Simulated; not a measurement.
**YAs: a sweep of the smearing**

How much do the results for YAs depend on the smearing?

Method: DFT, PBE, all-electron LAPW, scalar-relativistic.

## 1. The system as given

The structure is cubic, space group Fm-3m (No. 225). The conventional cell has a = 5.786 Å, b = 5.786 Å, c = 5.786 Å, α = 90.00°, β = 90.00°, γ = 90.00°. Y (site symmetry m-3m) is surrounded by 6 As at 2.89 Å. As (site symmetry m-3m) has 6 Y at 2.89 Å in its first shell of neighbours.

As a file:

```cif
data_structure
_symmetry_space_group_name_H-M 'Fm-3m'
_symmetry_Int_Tables_number 225
_cell_length_a 5.7860
_cell_length_b 5.7860
_cell_length_c 5.7860
_cell_angle_alpha 90.000
_cell_angle_beta 90.000
_cell_angle_gamma 90.000
_cell_volume 193.70
loop_
_atom_site_label
_atom_site_type_symbol
_atom_site_symmetry_multiplicity
_atom_site_Wyckoff_symbol
_atom_site_fract_x
_atom_site_fract_y
_atom_site_fract_z
_atom_site_occupancy
Y1 Y 4 a 0.00000 0.00000 0.00000 1
As1 As 4 b 0.50000 0.00000 0.00000 1
```

The file gives the conventional cell by its symmetry; the runs use the cell typed in the input.

The cell comes from a crystallographic database entry that wasn't checked; take it as a given geometry, which may be far from equilibrium.

Atoms are numbered in the order of the input: Y1, As2.

## 2. With Methfessel–Paxton smearing of 0.2 eV

input.yaml

```yaml
crystal:
  lattice:
    - [0.0, 2.893, 2.893]
    - [2.893, 0.0, 2.893]
    - [2.893, 2.893, 0.0]
  atoms:
    - { symbol: "Y", position: [0.0, 0.0, 0.0] }
    - { symbol: As, position: [0.5, 0.5, 0.5] }
kpoints:
  mp_grid: { grid: [12, 12, 12] }
scf:
  occupations: { method: methfessel_paxton, width: 0.2 }
hamiltonian:
  xc: pbe
  pseudopotentials: { kind: all_electron, lapw: { basis_error: 0.00025 } }
output:
  forces: true
  stress: true
  eigenvalues: true
```

Run with:

```bash
dft run input.yaml --threads 1 --pin off --max-ram 2048MiB --backend cpu --events-out ev --progress --plain --runs-dir out
```

What it wrote:

```text
LAPW: plane waves up to 7.807 Å⁻¹, error target 2.5e-4 eV per atom; small_component_spin mean_spin; As in spheres of 1.448 Å, 23 of its electrons in bands, Dirac shells []; Y in spheres of 1.445 Å, 29 of its electrons in bands, Dirac shells []
Engine: dft
Pseudopotentials: kind: all_electron
Pseudopotential: Y, LAPW, valence charge 29, Koelling and Harmon's equation, gaussian nucleus
Pseudopotential: As, LAPW, valence charge 23, Koelling and Harmon's equation, gaussian nucleus
Functional definition: PBE
  parameter kappa = 0.804
  parameter beta = 0.06672455060314922
  exchange = pbe_x(kappa = kappa, mu = beta*pi^2/3)
  correlation = pbe_c(beta = beta)
Crystal: 2 atoms, lattice volume = 48.426 Å³
Basis set: ecut = 232.21513352873373 eV, 387 PW (Γ), exchange–correlation at level 2
Bands: 32, of which v1, the nominal top of the filled ones, is band 26 counted from 1 (25 counted from 0)
Symmetry: 48 space group operations
Space group: Fm-3m (ITA 225), of the structure as read, at distance tolerance 3.6e-5 Å
k-points: 72 of 1728
Non-local potential: Y, projectors of the file, none
Non-local potential: As, projectors of the file, none
Initial density: superposition of atomic densities (chi_scale 0.1, normalization cell, long waves kept (reshape's long-wave potential 0.00 eV rms))
Initial wavefunctions: plane waves of lowest kinetic energy (no species holds an atomic orbital)
Functional: x = pbe(κ = 0.804, μ = 0.2195149727645171), c = pbe(β = 0.06672455060314922)
iter 1 solved again at ethr=1.84e-3 eV; its pass at ethr=1.00e-1 eV (dr2=9.59e-1 eV) is discarded
SCF iter   1: F=—  HF=-153646.642560 eV  |F-HF|=—  |Δ(HF+E_count)|=         —  Δρ=3.11e-2  dr2=9.59e-1  ethr=1.84e-3  ⟨swp⟩=2.0  Hψ=13723  notcnv=0
preconditioner: auto → none  [insulator: Δε(μ)=0.223 eV  Ē_g=8.894 eV  σ=0.200 eV  W_gap=0.67  n_scr=14 (ndim 8)  ℏωp=15.1 eV  f_vac=0.000  D(μ)=0.10/eV (n_scr^D=0)  ε∞_Penn≈3.9]
iter 2 solved again at ethr=2.43e-5 eV; its pass at ethr=1.84e-3 eV (dr2=1.26e-2 eV) is discarded
SCF iter   2: F=—  HF=-153646.397361 eV  |F-HF|=—  |Δ(HF+E_count)|=   2.45e-1  S|Δr|=    0.00e0  Δρ=6.15e-3  dr2=1.27e-2  ethr=2.43e-5  ⟨swp⟩=2.0  Hψ=11928  notcnv=0
SCF iter   3: F=—  HF=-153646.376675 eV  |F-HF|=—  |Δ(HF+E_count)|=         —  Δρ=4.85e-3  dr2=1.73e-2  ethr=2.43e-5  ⟨swp⟩=2.9  Hψ=7078  notcnv=0
the basis was enlarged: its passes take 426.4 KiB over the memory plan, 1 of 1 planned eigensolver slots
SCF iter   4: F=—  HF=-153646.379098 eV  |F-HF|=—  |Δ(HF+E_count)|=   2.42e-3  S|Δr|=    0.00e0  Δρ=1.81e-3  dr2=2.31e-3  ethr=2.43e-5  ⟨swp⟩=2.0  Hψ=6920  notcnv=0
SCF iter   5: F=—  HF=-153646.379074 eV  |F-HF|=—  |Δ(HF+E_count)|=   2.44e-5  S|Δr|=    0.00e0  Δρ=3.21e-4  dr2=5.64e-5  ethr=4.44e-6  ⟨swp⟩=2.0  Hψ=6923  notcnv=0
SCF iter   6: F=—  HF=-153646.379101 eV  |F-HF|=—  |Δ(HF+E_count)|=   2.74e-5  S|Δr|=    0.00e0  Δρ=4.84e-5  dr2=9.64e-7  ethr=1.09e-7  ⟨swp⟩=2.1  Hψ=6932  notcnv=0
SCF iter   7: F=-153646.379103 eV  HF=-153646.379103 eV  |F-HF|=3.14e-9  |Δ(HF+E_count)|=   1.39e-6  S|Δr|=    0.00e0  Δρ=5.54e-6  dr2=1.81e-8  ethr=1.85e-9  ⟨swp⟩=3.0  Hψ=7149  notcnv=0
SCF 1 converged in 7 iterations: F = -153646.379103 eV  dr2 = 1.81e-8
SCF converged after 7 iterations
Stability not checked: this state was not tested for a lower state beside it, because cold or Methfessel-Paxton smearing, or corrected tetrahedra, fill the levels in a way that the test cannot read (fill_not_monotonic; see scf.lower_state_search)
Free energy (F): -153646.379103 eV
Harris-Foulkes:  -153646.379103 eV  (|F-HF|=3.14e-9)
Internal energy: -153646.378766 eV  (E = F + TS)
E sigma→0 (E₀):  -153646.379019 eV
Entropy (-TS):   -0.000336 eV (-0.168 meV/atom)
Fermi energy:    12.031137 eV
Step filling:    the computed levels leave a gap of 0.0207 eV = 0.1 smearing widths at the electron count; against every level under it full and every level over it empty, smearing changes F+E_penalty+E_count by -0.691 meV and its σ→0 estimate by -0.607 meV
--- Per-component energies (eV) ---
  E_band       = -4968.788403
  E_kinetic    = 157900.541459
  E_xc         = -5269.138825
  E_electrostatic = -306277.781400  (all electrons and nuclei)
  E_smearing   = -0.000336  (= −TS)
  E_closure    = 0.000000  (closes the sum)
  E_atoms      = -153633.990813  (free atoms, spherical and without spin; not in F)
  Σ components = -153646.379103   (vs F -153646.379103, Δ=0.00e0)
  Basis errors (estimates in eV, not in F): energy 8.9e-5 per atom: plane waves 7.7e-5 (4.0e-5 summed), levels above the bands 0.0e0, relativity 1.8e-8, radial functions 1.2e-5, core shells 2.5e-13; eigenvalues (radial functions only) 2.7e-7; not estimated: angular momenta, meshes, grids; target (lapw.basis_error) 2.5e-4; muffin-tin radii As 1.448 Å, Y 1.445 Å
--- Forces (eV/Å), atoms counted from 1 ---
  atom   1  Y      0.00000000    -0.00000000    -0.00000000
  atom   2  As     0.00000000    -0.00000000     0.00000000
  max |Σ_I F_I| component: 2.24e-30 eV/Å
--- Stress (GPa, compression-positive) ---
        1.602271       0.000000      -0.000000
        0.000000       1.602271       0.000000
       -0.000000       0.000000       1.602271
  P = ⅓ Tr σ = 1.6023 GPa (16.023 kbar)
--- Band table (eV; the first three rows and the last of 72) ---
  k-point 0: bands = ["-351.0912", "-268.7985", "-268.7985", "-268.7985", "-171.9815", "-133.4113", "-133.4113", "-133.4113", "-133.4014", "-133.4014", "-115.3533", "-115.3533", "-115.3533", "-30.3520", "-22.4111", "-22.4111", "-22.3964", "-22.3964", "-22.3964", "-10.2993", "-10.2993", "-10.2993", "1.0153", "12.5025", "12.5025", "12.5025", "13.4098", "13.4098", "13.4098", "14.1738", "14.1738", "15.7542"]
  k-point 1: bands = ["-351.0912", "-268.7985", "-268.7985", "-268.7985", "-171.9815", "-133.4113", "-133.4113", "-133.4113", "-133.4014", "-133.4014", "-115.3533", "-115.3533", "-115.3533", "-30.3511", "-22.4112", "-22.4112", "-22.3964", "-22.3963", "-22.3963", "-10.3145", "-10.3002", "-10.3002", "1.0935", "11.7656", "12.0562", "12.0562", "13.5698", "13.5698", "13.6824", "14.6923", "14.6923", "16.2724"]
  k-point 2: bands = ["-351.0912", "-268.7985", "-268.7985", "-268.7985", "-171.9815", "-133.4113", "-133.4113", "-133.4113", "-133.4014", "-133.4014", "-115.3533", "-115.3533", "-115.3533", "-30.3486", "-22.4113", "-22.4113", "-22.3963", "-22.3962", "-22.3962", "-10.3555", "-10.3027", "-10.3027", "1.3162", "10.6028", "11.3727", "11.3727", "13.8840", "13.8840", "13.8931", "15.7426", "15.7426", "17.3742"]
  k-point 71: bands = ["-351.0912", "-268.7985", "-268.7985", "-268.7985", "-171.9815", "-133.4113", "-133.4113", "-133.4113", "-133.4014", "-133.4014", "-115.3533", "-115.3533", "-115.3533", "-30.3350", "-22.4113", "-22.4095", "-22.3959", "-22.3959", "-22.3949", "-10.4198", "-10.4198", "-10.3738", "2.2204", "9.6098", "9.6098", "9.6846", "14.7962", "14.7962", "15.8569", "16.5316", "16.7460", "21.2033"]
```

Run time: 26 s. Hardware: 1 thread of Arm Neoverse V1, shared host; peak memory 0.45 GiB.

This run gives: pressure 1.60 GPa; no gap.

## 3. With Gaussian smearing of 0.05 eV

Edit input.yaml of step 2 so:

```diff
@@ -11,3 +11,3 @@
 scf:
-  occupations: { method: methfessel_paxton, width: 0.2 }
+  occupations: { method: gaussian, width: 0.05 }
 hamiltonian:
```

Run with:

```bash
dft run input.yaml --threads 1 --pin off --max-ram 2048MiB --backend cpu --events-out ev --progress --plain --runs-dir out
```

What it wrote:

```text
LAPW: plane waves up to 7.807 Å⁻¹, error target 2.5e-4 eV per atom; small_component_spin mean_spin; As in spheres of 1.448 Å, 23 of its electrons in bands, Dirac shells []; Y in spheres of 1.445 Å, 29 of its electrons in bands, Dirac shells []
[... 9 set-up lines as earlier in the session ...]
Crystal: 2 atoms, lattice volume = 48.426 Å³
Basis set: ecut = 232.21513352873373 eV, 387 PW (Γ), exchange–correlation at level 2
Bands: 32, of which v1, the nominal top of the filled ones, is band 26 counted from 1 (25 counted from 0)
[... 2 set-up lines as earlier in the session ...]
k-points: 72 of 1728
[... 5 set-up lines as earlier in the session ...]
iter 1 solved again at ethr=1.85e-3 eV; its pass at ethr=1.00e-1 eV (dr2=9.60e-1 eV) is discarded
SCF iter   1: F=—  HF=-153646.642572 eV  |F-HF|=—  |Δ(HF+E_count)|=         —  Δρ=3.11e-2  dr2=9.60e-1  ethr=1.85e-3  ⟨swp⟩=2.0  Hψ=13723  notcnv=0
preconditioner: auto → Kerker (q_TF=auto, 2.761 Å⁻¹)  [metal: Δε(μ)=0.044 eV  Ē_g=8.895 eV  σ=0.050 eV  W_gap=0.45  n_scr=14 (ndim 8)  ℏωp=15.1 eV  f_vac=0.000  D(μ)=0.19/eV (n_scr^D=0)]
SCF iter   2: F=—  HF=-153646.420234 eV  |F-HF|=—  |Δ(HF+E_count)|=   2.22e-1  Δρ=1.92e-2  dr2=3.79e-1  ethr=1.85e-3  ⟨swp⟩=2.0  Hψ=7272  notcnv=0
SCF iter   3: F=—  HF=-153646.376729 eV  |F-HF|=—  |Δ(HF+E_count)|=   4.35e-2  Δρ=9.69e-3  dr2=1.03e-1  ethr=7.29e-4  ⟨swp⟩=2.0  Hψ=6579  notcnv=0
iter 4 solved again at ethr=1.62e-6 eV; its pass at ethr=1.98e-4 eV (dr2=8.41e-4 eV) is discarded
SCF iter   4: F=—  HF=-153646.382283 eV  |F-HF|=—  |Δ(HF+E_count)|=         —  Δρ=1.75e-3  dr2=8.41e-4  ethr=1.62e-6  ⟨swp⟩=2.0  Hψ=12019  notcnv=0
the basis was enlarged: its passes take 487.4 KiB over the memory plan, 1 of 1 planned eigensolver slots
SCF iter   5: F=—  HF=-153646.379146 eV  |F-HF|=—  |Δ(HF+E_count)|=   3.14e-3  Δρ=8.64e-4  dr2=4.76e-4  ethr=1.62e-6  ⟨swp⟩=3.0  Hψ=7103  notcnv=0
SCF iter   6: F=—  HF=-153646.378814 eV  |F-HF|=—  |Δ(HF+E_count)|=   3.32e-4  Δρ=5.41e-4  dr2=1.25e-4  ethr=9.15e-7  ⟨swp⟩=2.0  Hψ=6913  notcnv=0
SCF iter   7: F=—  HF=-153646.378840 eV  |F-HF|=—  |Δ(HF+E_count)|=   2.63e-5  Δρ=1.87e-4  dr2=1.79e-5  ethr=2.40e-7  ⟨swp⟩=2.0  Hψ=6913  notcnv=0
SCF iter   8: F=—  HF=-153646.378847 eV  |F-HF|=—  |Δ(HF+E_count)|=   6.64e-6  Δρ=2.80e-5  dr2=4.45e-7  ethr=3.43e-8  ⟨swp⟩=3.0  Hψ=7045  notcnv=0
SCF iter   9: F=—  HF=-153646.378847 eV  |F-HF|=—  |Δ(HF+E_count)|=   3.79e-7  Δρ=1.08e-5  dr2=1.01e-7  ethr=8.55e-10  ⟨swp⟩=3.0  Hψ=7123  notcnv=0
SCF iter  10: F=-153646.378847 eV  HF=-153646.378847 eV  |F-HF|=1.57e-9  |Δ(HF+E_count)|=   2.14e-8  Δρ=3.74e-6  dr2=9.88e-9  ethr=1.94e-10  ⟨swp⟩=3.0  Hψ=7054  notcnv=0
SCF 1 converged in 10 iterations: F = -153646.378847 eV  dr2 = 9.88e-9
SCF converged after 10 iterations
Free energy (F): -153646.378847 eV
Harris-Foulkes:  -153646.378847 eV  (|F-HF|=1.57e-9)
Internal energy: -153646.378208 eV  (E = F + TS)
E sigma→0 (E₀):  -153646.378527 eV
Entropy (-TS):   -0.000639 eV (-0.320 meV/atom)
Fermi energy:    12.058306 eV
--- Per-component energies (eV) ---
  E_band       = -4968.794783
  E_kinetic    = 157900.546067
  E_xc         = -5269.139172
  E_electrostatic = -306277.785102  (all electrons and nuclei)
  E_smearing   = -0.000639  (= −TS)
  E_closure    = 0.000000  (closes the sum)
  E_atoms      = -153633.990813  (free atoms, spherical and without spin; not in F)
  Σ components = -153646.378847   (vs F -153646.378847, Δ=0.00e0)
  Basis errors (estimates in eV, not in F): energy 8.7e-5 per atom: plane waves 7.7e-5 (4.0e-5 summed), levels above the bands 0.0e0, relativity 1.8e-8, radial functions 1.0e-5, core shells 2.5e-13; eigenvalues (radial functions only) 2.7e-7; not estimated: angular momenta, meshes, grids; target (lapw.basis_error) 2.5e-4; muffin-tin radii As 1.448 Å, Y 1.445 Å
--- Forces (eV/Å), atoms counted from 1 ---
  atom   1  Y      0.00000000    -0.00000000     0.00000000
  atom   2  As     0.00000000    -0.00000000    -0.00000000
  max |Σ_I F_I| component: 1.68e-30 eV/Å
--- Stress (GPa, compression-positive) ---
        1.598970       0.000000       0.000000
        0.000000       1.598970       0.000000
        0.000000       0.000000       1.598970
  P = ⅓ Tr σ = 1.5990 GPa (15.990 kbar)
--- Band table (eV; the first three rows and the last of 72) ---
  k-point 0: bands = ["-351.0910", "-268.7983", "-268.7983", "-268.7983", "-171.9822", "-133.4111", "-133.4111", "-133.4111", "-133.4012", "-133.4012", "-115.3539", "-115.3539", "-115.3539", "-30.3517", "-22.4118", "-22.4118", "-22.3970", "-22.3970", "-22.3970", "-10.2991", "-10.2991", "-10.2991", "1.0151", "12.5023", "12.5023", "12.5023", "13.4099", "13.4099", "13.4099", "14.1739", "14.1739", "15.7541"]
  k-point 1: bands = ["-351.0910", "-268.7983", "-268.7983", "-268.7983", "-171.9822", "-133.4111", "-133.4111", "-133.4111", "-133.4012", "-133.4012", "-115.3539", "-115.3539", "-115.3539", "-30.3508", "-22.4118", "-22.4118", "-22.3970", "-22.3970", "-22.3970", "-10.3142", "-10.3000", "-10.3000", "1.0932", "11.7654", "12.0561", "12.0561", "13.5699", "13.5699", "13.6825", "14.6923", "14.6923", "16.2723"]
  k-point 2: bands = ["-351.0910", "-268.7983", "-268.7983", "-268.7983", "-171.9822", "-133.4111", "-133.4111", "-133.4111", "-133.4012", "-133.4012", "-115.3539", "-115.3539", "-115.3539", "-30.3484", "-22.4120", "-22.4120", "-22.3970", "-22.3969", "-22.3969", "-10.3552", "-10.3024", "-10.3024", "1.3159", "10.6027", "11.3726", "11.3726", "13.8841", "13.8841", "13.8931", "15.7426", "15.7426", "17.3741"]
  k-point 71: bands = ["-351.0910", "-268.7983", "-268.7983", "-268.7983", "-171.9822", "-133.4111", "-133.4111", "-133.4111", "-133.4012", "-133.4012", "-115.3539", "-115.3539", "-115.3539", "-30.3348", "-22.4120", "-22.4101", "-22.3966", "-22.3966", "-22.3956", "-10.4196", "-10.4196", "-10.3735", "2.2202", "9.6097", "9.6097", "9.6845", "14.7963", "14.7963", "15.8570", "16.5318", "16.7461", "21.2033"]
```

Run time: 31 s. Hardware: 1 thread of Arm Neoverse V1, shared host; peak memory 0.46 GiB.

Read from it: pressure 1.60 GPa; no gap.

## 4. With Fermi–Dirac smearing of 0.01 eV

Edit input.yaml of step 3 so:

```diff
@@ -11,3 +11,3 @@
 scf:
-  occupations: { method: gaussian, width: 0.05 }
+  occupations: { method: fermi_dirac, width: 0.01 }
 hamiltonian:
```

Run with:

```bash
dft run input.yaml --threads 1 --pin off --max-ram 2048MiB --backend cpu --events-out ev --progress --plain --runs-dir out
```

What it wrote:

```text
LAPW: plane waves up to 7.807 Å⁻¹, error target 2.5e-4 eV per atom; small_component_spin mean_spin; As in spheres of 1.448 Å, 23 of its electrons in bands, Dirac shells []; Y in spheres of 1.445 Å, 29 of its electrons in bands, Dirac shells []
[... 9 set-up lines as earlier in the session ...]
Crystal: 2 atoms, lattice volume = 48.426 Å³
Basis set: ecut = 232.21513352873373 eV, 387 PW (Γ), exchange–correlation at level 2
Bands: 32, of which v1, the nominal top of the filled ones, is band 26 counted from 1 (25 counted from 0)
[... 2 set-up lines as earlier in the session ...]
k-points: 72 of 1728
[... 5 set-up lines as earlier in the session ...]
iter 1 solved again at ethr=1.85e-3 eV; its pass at ethr=1.00e-1 eV (dr2=9.63e-1 eV) is discarded
SCF iter   1: F=—  HF=-153646.642481 eV  |F-HF|=—  |Δ(HF+E_count)|=         —  Δρ=3.11e-2  dr2=9.63e-1  ethr=1.85e-3  ⟨swp⟩=2.0  Hψ=13723  notcnv=0
preconditioner: auto → none  [insulator: Δε(μ)=0.044 eV  Ē_g=8.895 eV  σ=0.010 eV  W_gap=0.79  n_scr=14 (ndim 8)  ℏωp=15.1 eV  f_vac=0.000  D(μ)=0.17/eV (n_scr^D=0)  ε∞_Penn≈3.9]
iter 2 solved again at ethr=2.50e-5 eV; its pass at ethr=1.85e-3 eV (dr2=1.30e-2 eV) is discarded
SCF iter   2: F=—  HF=-153646.397775 eV  |F-HF|=—  |Δ(HF+E_count)|=   2.45e-1  Δρ=6.16e-3  dr2=1.30e-2  ethr=2.50e-5  ⟨swp⟩=2.1  Hψ=12387  notcnv=0
SCF iter   3: F=—  HF=-153646.376155 eV  |F-HF|=—  |Δ(HF+E_count)|=         —  Δρ=4.96e-3  dr2=1.83e-2  ethr=2.50e-5  ⟨swp⟩=3.0  Hψ=7577  notcnv=0
the basis was enlarged: its passes take 426.4 KiB over the memory plan, 1 of 1 planned eigensolver slots
SCF iter   4: F=—  HF=-153646.378553 eV  |F-HF|=—  |Δ(HF+E_count)|=   2.40e-3  Δρ=1.81e-3  dr2=2.29e-3  ethr=2.50e-5  ⟨swp⟩=2.0  Hψ=7342  notcnv=0
SCF iter   5: F=—  HF=-153646.378522 eV  |F-HF|=—  |Δ(HF+E_count)|=   3.16e-5  Δρ=3.01e-4  dr2=4.54e-5  ethr=4.41e-6  ⟨swp⟩=2.0  Hψ=7285  notcnv=0
SCF iter   6: F=—  HF=-153646.378547 eV  |F-HF|=—  |Δ(HF+E_count)|=   2.58e-5  Δρ=4.92e-5  dr2=1.03e-6  ethr=8.74e-8  ⟨swp⟩=2.1  Hψ=6919  notcnv=0
SCF iter   7: F=-153646.378549 eV  HF=-153646.378549 eV  |F-HF|=5.62e-9  |Δ(HF+E_count)|=   1.48e-6  Δρ=7.00e-6  dr2=3.55e-8  ethr=1.99e-9  ⟨swp⟩=3.0  Hψ=7130  notcnv=0
SCF 1 converged in 7 iterations: F = -153646.378549 eV  dr2 = 3.55e-8
SCF converged after 7 iterations
Free energy (F): -153646.378549 eV
Harris-Foulkes:  -153646.378549 eV  (|F-HF|=5.62e-9)
Internal energy: -153646.378285 eV  (E = F + TS)
E sigma→0 (E₀):  -153646.378417 eV
Entropy (-TS):   -0.000264 eV (-0.132 meV/atom)
Fermi energy:    12.064134 eV
--- Per-component energies (eV) ---
  E_band       = -4968.759674
  E_kinetic    = 157900.548195
  E_xc         = -5269.140975
  E_electrostatic = -306277.785505  (all electrons and nuclei)
  E_smearing   = -0.000264  (= −TS)
  E_closure    = 0.000000  (closes the sum)
  E_atoms      = -153633.990813  (free atoms, spherical and without spin; not in F)
  Σ components = -153646.378549   (vs F -153646.378549, Δ=0.00e0)
  Basis errors (estimates in eV, not in F): energy 8.9e-5 per atom: plane waves 7.7e-5 (4.0e-5 summed), levels above the bands 0.0e0, relativity 1.8e-8, radial functions 1.2e-5, core shells 2.5e-13; eigenvalues (radial functions only) 2.7e-7; not estimated: angular momenta, meshes, grids; target (lapw.basis_error) 2.5e-4; muffin-tin radii As 1.448 Å, Y 1.445 Å
--- Forces (eV/Å), atoms counted from 1 ---
  atom   1  Y      0.00000000    -0.00000000    -0.00000000
  atom   2  As     0.00000000    -0.00000000    -0.00000000
  max |Σ_I F_I| component: 1.91e-30 eV/Å
--- Stress (GPa, compression-positive) ---
        1.609720       0.000000       0.000000
        0.000000       1.609720       0.000000
        0.000000       0.000000       1.609720
  P = ⅓ Tr σ = 1.6097 GPa (16.097 kbar)
--- Band table (eV; the first three rows and the last of 72) ---
  k-point 0: bands = ["-351.0915", "-268.7987", "-268.7987", "-268.7987", "-171.9799", "-133.4116", "-133.4116", "-133.4116", "-133.4016", "-133.4016", "-115.3516", "-115.3516", "-115.3516", "-30.3521", "-22.4095", "-22.4095", "-22.3948", "-22.3948", "-22.3948", "-10.2995", "-10.2995", "-10.2995", "1.0160", "12.5033", "12.5033", "12.5033", "13.4098", "13.4098", "13.4098", "14.1737", "14.1737", "15.7546"]
  k-point 1: bands = ["-351.0915", "-268.7987", "-268.7987", "-268.7987", "-171.9799", "-133.4116", "-133.4116", "-133.4116", "-133.4016", "-133.4016", "-115.3516", "-115.3516", "-115.3516", "-30.3513", "-22.4095", "-22.4095", "-22.3948", "-22.3947", "-22.3947", "-10.3147", "-10.3004", "-10.3004", "1.0942", "11.7661", "12.0568", "12.0568", "13.5698", "13.5698", "13.6826", "14.6924", "14.6924", "16.2729"]
  k-point 2: bands = ["-351.0915", "-268.7987", "-268.7987", "-268.7987", "-171.9799", "-133.4116", "-133.4116", "-133.4116", "-133.4016", "-133.4016", "-115.3516", "-115.3516", "-115.3516", "-30.3488", "-22.4097", "-22.4097", "-22.3947", "-22.3946", "-22.3946", "-10.3556", "-10.3028", "-10.3028", "1.3169", "10.6033", "11.3732", "11.3732", "13.8840", "13.8840", "13.8932", "15.7428", "15.7428", "17.3747"]
  k-point 71: bands = ["-351.0915", "-268.7987", "-268.7987", "-268.7987", "-171.9799", "-133.4116", "-133.4116", "-133.4116", "-133.4016", "-133.4016", "-115.3516", "-115.3516", "-115.3516", "-30.3352", "-22.4097", "-22.4078", "-22.3943", "-22.3943", "-22.3933", "-10.4200", "-10.4200", "-10.3739", "2.2213", "9.6102", "9.6102", "9.6850", "14.7963", "14.7963", "15.8569", "16.5315", "16.7460", "21.2035"]
```

It took 26 s on 1 thread of Arm Neoverse V1, shared host; peak memory 0.45 GiB.

Result: pressure 1.61 GPa; no gap.

[end of part 1 of 2]
